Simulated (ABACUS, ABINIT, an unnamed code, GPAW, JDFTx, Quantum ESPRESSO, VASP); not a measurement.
HfB: 7 runs at one level of theory

```
Hf B
1.0
     0.00000    2.31000    2.31000
     2.31000    0.00000    2.31000
     2.31000    2.31000    0.00000
Hf B
1 1
Direct
  0.49679 0.51141 0.50846
  0.99035 0.99461 0.99282
```

Atoms were shifted at random by some hundredths of an Å from the given cell, which wasn't relaxed again for these runs.

Alike in all runs: task single point; functional PBE; k mesh 10 × 10 × 10; occupations fermi-dirac, width 0.05 eV; no spin polarisation; no spin-orbit coupling. Pressure is positive in compression and, in plane waves, holds the error of the finite cutoff, which the unnamed code's Pulay term estimates and takes out.

```csv
program and potentials,plane-wave cutoff (eV),notes,band gap (eV),pressure (GPa),largest force (eV/Å),energy over the undisturbed cell (meV/atom)
"ABACUS, PseudoDojo NC SR 0.4.1 PBE standard, plane waves",1034,7.5 valence electrons an atom on average,?,?,?,?
"VASP, PBE PAW files B, Hf_pv, 520 eV",520,6.5 valence electrons an atom on average,no gap,31.26,1.168,-
"ABINIT, JTH PAW PBE v2.0",517,7.5 valence electrons an atom on average,no gap,31.58,1.176,30.07
"GPAW, GPAW PAW data sets (gpaw-data 1.2.1)",800,7.5 valence electrons an atom on average,no gap,32.66,1.196,30.58
"Quantum ESPRESSO, SSSP 1.3 efficiency PBE",816,7.5 valence electrons an atom on average,no gap,31.42,1.161,29.66
"unnamed code, unnamed-code PAW (earlier soft set)",420,14.5 valence electrons an atom on average; Pulay term of +0.12 GPa included,no gap,30.33,1.168,29.86
"JDFTx, PseudoDojo-SR-PBE-0.5-standard",1034,7.5 valence electrons an atom on average,no gap,31.42,1.161,29.67
```

Problem. Estimate from the other rows what the run with ABACUS, PseudoDojo NC SR 0.4.1 PBE standard, plane waves gave.

Solution. No band gap; pressure 31.41 GPa; largest force 1.161 eV/Å; energy over the undisturbed cell 29.67 meV/atom. The other rows, which needn't bracket it: pressure 30.33 to 32.66; largest force 1.161 to 1.196; energy over the undisturbed cell 29.66 to 30.58.

Time and hardware:

|  | unnamed code | ABACUS | VASP | ABINIT | GPAW | Quantum ESPRESSO | JDFTx |
| --- | --- | --- | --- | --- | --- | --- | --- |
| wall time | 22 s | - | - | - | - | - | - |
| run on | 1 thread | 4 cores (one MPI rank each) | 1 core | 1 thread | 1 thread | 1 thread | 1 thread |
| processor | Intel Xeon at 2.3 GHz | Intel Xeon Platinum 8488C (Sapphire Rapids) | AMD EPYC 9R45 (Zen 5) | AMD EPYC 9R45 (Zen 5) | Arm Neoverse V2 | Arm Neoverse V2 | Arm Neoverse V2 |
| launch command | `dft run input.yaml --threads 1 --pin off --max-ram 3584MiB --backend cpu --events-out ev --progress --plain --runs-dir out` | `OMP_NUM_THREADS=1 mpirun -np 4 abacus > log` | `mpirun -np 1 vasp_std > vasp.out` | `abinit run.abi > log 2>&1` | `OMP_NUM_THREADS=1 python run.py` | `OMP_NUM_THREADS=1 pw.x -in pw.in > pw.out` | `jdftx -c 1 -i HfB.in -o HfB.out` |

Timed once on a shared host, so it is rough. A time includes anything else that the run computed. The unnamed code was a development build.
